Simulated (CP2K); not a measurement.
# GaP (P6_3mc) in CP2K: further runs, part 2 of 2

CP2K 2026.2. Earlier steps stand in the parts before.

## (3) Band structure, PBEsol

gap_bands.inp

```
&GLOBAL
  PROJECT gap_bands
  RUN_TYPE ENERGY_FORCE
  PRINT_LEVEL LOW
&END GLOBAL
&FORCE_EVAL
  METHOD QS
  STRESS_TENSOR ANALYTICAL
  &DFT
    BASIS_SET_FILE_NAME BASIS_MOLOPT_UZH
    POTENTIAL_FILE_NAME POTENTIAL_UZH
    &MGRID
      CUTOFF 675
      REL_CUTOFF 60
      NGRIDS 4
    &END MGRID
    &QS
      METHOD GPW
      EPS_DEFAULT 1.0E-10
    &END QS
    &KPOINTS
      SCHEME MONKHORST-PACK 8 8 4
      GAMMA_CENTERED T
      SYMMETRY T
      SYMMETRY_BACKEND SPGLIB
    &END KPOINTS
    &SCF
      SCF_GUESS ATOMIC
      EPS_SCF 1.0E-6
      MAX_SCF 100
      ADDED_MOS 14
      CHOLESKY OFF
      EPS_EIGVAL 1.0E-7
      &DIAGONALIZATION ON
        ALGORITHM STANDARD
      &END DIAGONALIZATION
      &MIXING ON
        METHOD BROYDEN_MIXING
        ALPHA 0.4
        BETA 1.5
        NBUFFER 8
      &END MIXING
      &SMEAR ON
        METHOD FERMI_DIRAC
        ELECTRONIC_TEMPERATURE [K] 580.226
      &END SMEAR
    &END SCF
    &XC
      &XC_FUNCTIONAL
        &GGA_X_PBE_SOL
        &END GGA_X_PBE_SOL
        &GGA_C_PBE_SOL
        &END GGA_C_PBE_SOL
      &END XC_FUNCTIONAL
    &END XC
    &PRINT
      &KPOINTS ON
      &END KPOINTS
      &MULLIKEN ON
      &END MULLIKEN
      &MO ON
        ENERGIES T
        OCCUPATION_NUMBERS T
        &EACH
          QS_SCF 0
        &END EACH
        ADD_LAST NUMERIC
      &END MO
      &LOWDIN ON
      &END LOWDIN
      &HIRSHFELD ON
        SHAPE_FUNCTION DENSITY
      &END HIRSHFELD
      &BAND_STRUCTURE
        FILE_NAME bands.bs
        ADDED_MOS 4
        &KPOINT_SET
          UNITS B_VECTOR
          NPOINTS 6
          SPECIAL_POINT GAMMA 0.00000000 0.00000000 0.00000000
          SPECIAL_POINT M 0.50000000 0.00000000 0.00000000
          SPECIAL_POINT K 0.33333333 0.33333333 0.00000000
          SPECIAL_POINT GAMMA 0.00000000 0.00000000 0.00000000
          SPECIAL_POINT A 0.00000000 0.00000000 0.50000000
          SPECIAL_POINT L 0.50000000 0.00000000 0.50000000
          SPECIAL_POINT H 0.33333333 0.33333333 0.50000000
          SPECIAL_POINT A 0.00000000 0.00000000 0.50000000
        &END KPOINT_SET
        &KPOINT_SET
          UNITS B_VECTOR
          NPOINTS 6
          SPECIAL_POINT L 0.50000000 0.00000000 0.50000000
          SPECIAL_POINT M 0.50000000 0.00000000 0.00000000
        &END KPOINT_SET
        &KPOINT_SET
          UNITS B_VECTOR
          NPOINTS 6
          SPECIAL_POINT K 0.33333333 0.33333333 0.00000000
          SPECIAL_POINT H 0.33333333 0.33333333 0.50000000
        &END KPOINT_SET
      &END BAND_STRUCTURE
    &END PRINT
  &END DFT
  &SUBSYS
    &CELL
      A 3.8417188846 0.0000000000 0.0000000000
      B -1.9208594423 3.3270261483 0.0000000000
      C 0.0000000000 0.0000000000 6.3329327300
      PERIODIC XYZ
    &END CELL
    &COORD
      Ga  -0.0000000002 2.2180174323 0.0003450815
      Ga  1.9208594425 1.1090087160 3.1668114465
      P   -0.0000000002 2.2180174323 2.3681717595
      P   1.9208594425 1.1090087160 5.5346381245
    &END COORD
    &KIND Ga
      BASIS_SET TZVP-MOLOPT-PBE-GTH-q13
      POTENTIAL GTH-PBE-q13
    &END KIND
    &KIND P
      BASIS_SET TZVP-MOLOPT-PBE-GTH-q5
      POTENTIAL GTH-PBE-q5
    &END KIND
    &PRINT
      &ATOMIC_COORDINATES ON
      &END ATOMIC_COORDINATES
      &CELL ON
      &END CELL
    &END PRINT
  &END SUBSYS
  &PRINT
    &FORCES ON
    &END FORCES
    &STRESS_TENSOR ON
    &END STRESS_TENSOR
  &END PRINT
&END FORCE_EVAL
```

Potentials or basis: POTENTIAL_UZH Ga GTH-PBE-q13, P GTH-PBE-q5; TZVP-MOLOPT-PBE-GTH basis.

Command:

```bash
$ OMP_NUM_THREADS=1 cp2k.psmp -i gap_bands.inp -o gap_bands.out
```

gap_bands.out:

```text

 CP2K| version string:                                       CP2K version 2026.2
 CP2K| Input file name                                             gap_bands.inp

 GLOBAL| Force Environment number                                              1
 GLOBAL| Basis set file name                                    BASIS_MOLOPT_UZH
 GLOBAL| Potential file name                                       POTENTIAL_UZH
 GLOBAL| MM Potential file name                                     MM_POTENTIAL
 GLOBAL| Coordinate file name                                      __STD_INPUT__
 GLOBAL| Method name                                                        CP2K
 GLOBAL| Project name                                                  gap_bands
 GLOBAL| Run type                                                   ENERGY_FORCE
 GLOBAL| FFT library                                                       FFTW3
[... 8 lines left out ...]
 GLOBAL| CPU model name                                                  UNKNOWN

 CELL| Volume [angstrom^3]:                                            80.944375
 CELL| Vector a [angstrom]:       3.842     0.000     0.000   |a| =     3.841719
 CELL| Vector b [angstrom]:      -1.921     3.327     0.000   |b| =     3.841719
 CELL| Vector c [angstrom]:       0.000     0.000     6.333   |c| =     6.332933
 CELL| Angle (b,c), alpha [degree]:                                    90.000000
 CELL| Angle (a,c), beta  [degree]:                                    90.000000
 CELL| Angle (a,b), gamma [degree]:                                   120.000000
 CELL| Numerically orthorhombic:                                              NO
 CELL| Periodicity                                                           XYZ

 CELL_REF| Volume [angstrom^3]:                                        80.944375
 CELL_REF| Vector a [angstrom     3.842     0.000     0.000   |a| =     3.841719
 CELL_REF| Vector b [angstrom    -1.921     3.327     0.000   |b| =     3.841719
 CELL_REF| Vector c [angstrom     0.000     0.000     6.333   |c| =     6.332933
 CELL_REF| Angle (b,c), alpha [degree]:                                90.000000
 CELL_REF| Angle (a,c), beta  [degree]:                                90.000000
 CELL_REF| Angle (a,b), gamma [degree]:                               120.000000
 CELL_REF| Numerically orthorhombic:                                          NO
 CELL_REF| Periodicity                                                       XYZ
[... 10 lines left out ...]

  Total number of            - Atomic kinds:                                   2
                             - Atoms:                                          4
[... 695 lines left out ...]
  #Atom  Element  Kind  Ref Charge     Population                    Net charge
      1       Ga     1      13.000         12.857                         0.143
      2       Ga     1      13.000         12.857                         0.143
      3       P      2       5.000          5.143                        -0.143
      4       P      2       5.000          5.143                        -0.143

  Total Charge                                                           -0.000
 !-----------------------------------------------------------------------------!

 LOWDIN POPULATION ANALYSIS

 #  Atom  Element  Kind  Atomic population                           Net charge
       1     Ga       1         13.856917                             -0.856917
       2     Ga       1         13.850880                             -0.850880
       3     P        2          4.146602                              0.853398
       4     P        2          4.145601                              0.854399
 # Total charge                             36.000000                  0.000000

 KPOINTS| Band Structure Calculation
 KPOINTS| Number of k-point sets                                               3
 KPOINTS| Number of added MOs/bands                                            4
 KPOINTS| Number of k-points in set    1                                      43
 KPOINTS| In units of b-vector [2pi/Bohr]
 KPOINTS| Special point     1       GAMMA     0.000000     0.000000     0.000000
 KPOINTS| Special point     2           M     0.500000     0.000000     0.000000
 KPOINTS| Special point     3           K     0.333333     0.333333     0.000000
 KPOINTS| Special point     4       GAMMA     0.000000     0.000000     0.000000
 KPOINTS| Special point     5           A     0.000000     0.000000     0.500000
 KPOINTS| Special point     6           L     0.500000     0.000000     0.500000
 KPOINTS| Special point     7           H     0.333333     0.333333     0.500000
 KPOINTS| Special point     8           A     0.000000     0.000000     0.500000
 KPOINTS| Number of k-points in set    2                                       7
 KPOINTS| In units of b-vector [2pi/Bohr]
 KPOINTS| Special point     1           L     0.500000     0.000000     0.500000
 KPOINTS| Special point     2           M     0.500000     0.000000     0.000000
 KPOINTS| Number of k-points in set    3                                       7
 KPOINTS| In units of b-vector [2pi/Bohr]
 KPOINTS| Special point     1           K     0.333333     0.333333     0.000000
 KPOINTS| Special point     2           H     0.333333     0.333333     0.500000

 ENERGY| Total FORCE_EVAL ( QS ) energy [hartree]           -162.077989610079015

 FORCES| Atomic forces [hartree/bohr]
 FORCES|   Atom     x               y               z               |f|
 FORCES|      1  1.12002379E-06 -7.06711976E-07  1.47805476E-04   1.47811409E-04
 FORCES|      2 -1.12008987E-06  6.99417552E-07  1.47830009E-04   1.47835907E-04
 FORCES|      3 -1.47586054E-08 -5.21744259E-08 -3.40695395E-05   3.40695826E-05
 FORCES|      4  1.48249070E-08  5.94701319E-08 -3.40702457E-05   3.40703008E-05
 FORCES| Sum     2.19339582E-13  1.28142299E-12  2.27495700E-04
 FORCES| Total atomic force                                       2.27495700E-04

 STRESS| Analytical stress tensor [bar]
 STRESS|                        x                   y                   z
 STRESS|      x        3.09978756047E+03   1.20481569624E+00   1.49311366366E-04
 STRESS|      y        1.20481569624E+00   3.10138858445E+03   5.27182500099E-04
 STRESS|      z        1.49311366366E-04   5.27182500099E-04   2.74947125425E+03
 STRESS| 1/3 Trace                                             2.98354913306E+03
 STRESS| Determinant                                           2.64324386588E+10

 STRESS| Eigenvectors and eigenvalues of the analytical stress tensor [bar]
 STRESS|                        1                   2                   3
 STRESS| Eigenvalues   2.74947125425E+03   3.09914155931E+03   3.10203458562E+03
 STRESS|      x          -0.000000421072      0.881308126214      0.472542047514
 STRESS|      y          -0.000001496588     -0.472542047514      0.881308126213
 STRESS|      z           0.999999999999     -0.000000336107      0.000001517929
```

bands.bs:

```text
# Set 1: 8 special points, 43 k-points, 36 bands
#  Special point 1          0.00000000     0.00000000     0.00000000  GAMMA
#  Special point 2          0.50000000     0.00000000     0.00000000  M
#  Special point 3          0.33333333     0.33333333     0.00000000  K
#  Special point 4          0.00000000     0.00000000     0.00000000  GAMMA
#  Special point 5          0.00000000     0.00000000     0.50000000  A
#  Special point 6          0.50000000     0.00000000     0.50000000  L
#  Special point 7          0.33333333     0.33333333     0.50000000  H
#  Special point 8          0.00000000     0.00000000     0.50000000  A
#  Point 1      Spin 1:     0.00000000     0.00000000     0.00000000       0.02325581
#   Band    Energy [eV]     Occupation
       1    -9.95639504     2.00000000
       2    -9.87008370     2.00000000
       3    -9.86724652     2.00000000
       4    -9.86724650     2.00000000
       5    -9.85235182     2.00000000
       6    -9.85235168     2.00000000
[... 1443 lines left out ...]
       6    -9.82864264     2.00000000
[... 21 lines left out ...]
      28    15.34300311     0.00000000
      29    16.67320710     0.00000000
      30
```

Results:

| Quantity | Value |
| --- | --- |
| Free energy | -4410.3664 eV |
| Pressure | 0.3 GPa |
| Largest force | 0.008 eV/Å |
| Band gap on the k mesh | 1.24 eV, direct |
| Band gap along the path | 1.24 eV, direct |
| Mulliken charges | Ga +0.30; P -0.30 e |
| Hirshfeld charges | Ga +0.14; P -0.14 e |

Forces in eV/Å, atoms in the order of the input:
```
Ga   0.000  0.000  0.008
Ga   0.000  0.000  0.008
P    0.000  0.000 -0.002
P    0.000  0.000 -0.002
```

Levels at the corners of the path, in eV from the valence-band top:
| point | band 15 | band 16 | band 17 | band 18 | band 19 | band 20 | band 21 | band 22 |
| --- | --- | --- | --- | --- | --- | --- | --- | --- |
| Γ | -1.28 | -0.19 | 0.00 | 0.00 | 1.24 | 1.68 | 3.55 | 3.55 |
| M | -4.31 | -2.82 | -2.56 | -1.24 | 1.39 | 2.77 | 3.74 | 4.57 |
| K | -4.81 | -3.21 | -3.21 | -2.95 | 2.08 | 4.94 | 4.94 | 6.76 |
| Γ | -1.28 | -0.19 | 0.00 | 0.00 | 1.24 | 1.68 | 3.55 | 3.55 |
| A | -0.73 | -0.73 | -0.73 | -0.73 | 2.02 | 2.02 | 4.35 | 4.35 |
| L | -2.24 | -2.24 | -2.16 | -2.16 | 1.56 | 1.56 | 2.94 | 2.94 |
| H | -4.07 | -4.07 | -1.79 | -1.79 | 2.37 | 2.37 | 4.73 | 4.73 |
| A | -0.73 | -0.73 | -0.73 | -0.73 | 2.02 | 2.02 | 4.35 | 4.35 |
| L | -2.24 | -2.24 | -2.16 | -2.16 | 1.56 | 1.56 | 2.94 | 2.94 |
| M | -4.31 | -2.82 | -2.56 | -1.24 | 1.39 | 2.77 | 3.74 | 4.57 |
| K | -4.81 | -3.21 | -3.21 | -2.95 | 2.08 | 4.94 | 4.94 | 6.76 |
| H | -4.07 | -4.07 | -1.79 | -1.79 | 2.37 | 2.37 | 4.73 | 4.73 |

Caveat: Mulliken charges move with the basis; the potentials were made for another functional, which shifts forces and pressure; the basis of atomic orbitals isn't converged, which shifts pressures, moduli and gaps. A hybrid or GW would open this gap; PBEsol tends to underestimate it.

## (4) Band structure, M06-L

gap_bands.inp, as its differences from that of step 3:

```diff
@@ -49,6 +49,6 @@
       &XC_FUNCTIONAL
-        &GGA_X_PBE_SOL
-        &END GGA_X_PBE_SOL
-        &GGA_C_PBE_SOL
-        &END GGA_C_PBE_SOL
+        &MGGA_X_M06_L
+        &END MGGA_X_M06_L
+        &MGGA_C_M06_L
+        &END MGGA_C_M06_L
       &END XC_FUNCTIONAL
```

Command:

```bash
$ OMP_NUM_THREADS=1 cp2k.psmp -i gap_bands.inp -o gap_bands.out
```

Results (log left out):

| Property | Result |
| --- | --- |
| Free energy | -4380.5123 eV |
| Pressure | 2.8 GPa |
| Band gap on the k mesh | 1.73 eV, direct |
| Band gap along the path | 1.73 eV, direct |
| Mulliken charges | Ga +0.67; P -0.67 e |
| Hirshfeld charges | Ga +0.20; P -0.20 e |

Stress tensor (GPa, compression positive):
```
3.00 0.00 0.00
0.00 3.00 0.00
0.00 0.00 2.26
```

Levels at the corners of the path, in eV from the valence-band top:
| point | band 14 | band 15 | band 16 | band 17 | band 18 | band 19 | band 20 | band 21 | band 22 | band 23 |
| --- | --- | --- | --- | --- | --- | --- | --- | --- | --- | --- |
| Γ | -1.26 | -1.26 | -0.18 | 0.00 | 0.00 | 1.73 | 2.25 | 4.00 | 4.00 | 4.41 |
| M | -5.77 | -4.26 | -2.82 | -2.47 | -1.24 | 1.85 | 3.26 | 4.12 | 5.07 | 6.31 |
| K | -6.23 | -4.74 | -3.16 | -3.16 | -2.90 | 2.53 | 5.26 | 5.26 | 7.27 | 7.52 |
| Γ | -1.26 | -1.26 | -0.18 | 0.00 | 0.00 | 1.73 | 2.25 | 4.00 | 4.00 | 4.41 |
| A | -4.06 | -0.71 | -0.71 | -0.71 | -0.71 | 2.52 | 2.52 | 4.81 | 4.81 | 4.81 |
| L | -6.81 | -2.22 | -2.22 | -2.16 | -2.16 | 2.00 | 2.00 | 3.48 | 3.48 | 7.49 |
| H | -6.80 | -4.00 | -4.00 | -1.80 | -1.80 | 2.86 | 2.86 | 5.18 | 5.18 | 6.80 |
| A | -4.06 | -0.71 | -0.71 | -0.71 | -0.71 | 2.52 | 2.52 | 4.81 | 4.81 | 4.81 |
| L | -6.81 | -2.22 | -2.22 | -2.16 | -2.16 | 2.00 | 2.00 | 3.48 | 3.48 | 7.49 |
| M | -5.77 | -4.26 | -2.82 | -2.47 | -1.24 | 1.85 | 3.26 | 4.12 | 5.07 | 6.31 |
| K | -6.23 | -4.74 | -3.16 | -3.16 | -2.90 | 2.53 | 5.26 | 5.26 | 7.27 | 7.52 |
| H | -6.80 | -4.00 | -4.00 | -1.80 | -1.80 | 2.86 | 2.86 | 5.18 | 5.18 | 6.80 |

Caveat: the forces don't sum to zero, a sign of grid noise; Mulliken charges move with the basis; the potentials were made for another functional, which shifts forces and pressure; the basis of atomic orbitals isn't converged, which shifts pressures, moduli and gaps.

## (5) Overview

```csv
level,gap on the mesh (eV),pressure (GPa)
LDA,1.15,-1.1
PBEsol,1.24,0.3
M06-L,1.73,2.8
```

Alike in all rows: task band structure; potentials or basis POTENTIAL_UZH Ga GTH-PBE-q13, P GTH-PBE-q5; TZVP-MOLOPT-PBE-GTH basis; no spin polarisation; cell as given; k mesh 8 × 8 × 4; smearing fermi-dirac 0.05 eV.

Caveats: the potentials were made for another functional, which shifts forces and pressure; the basis of atomic orbitals isn't converged, which shifts pressures, moduli and gaps; the forces don't sum to zero, a sign of grid noise (some runs).

Absolute energies hang on the potentials; compare differences alone.
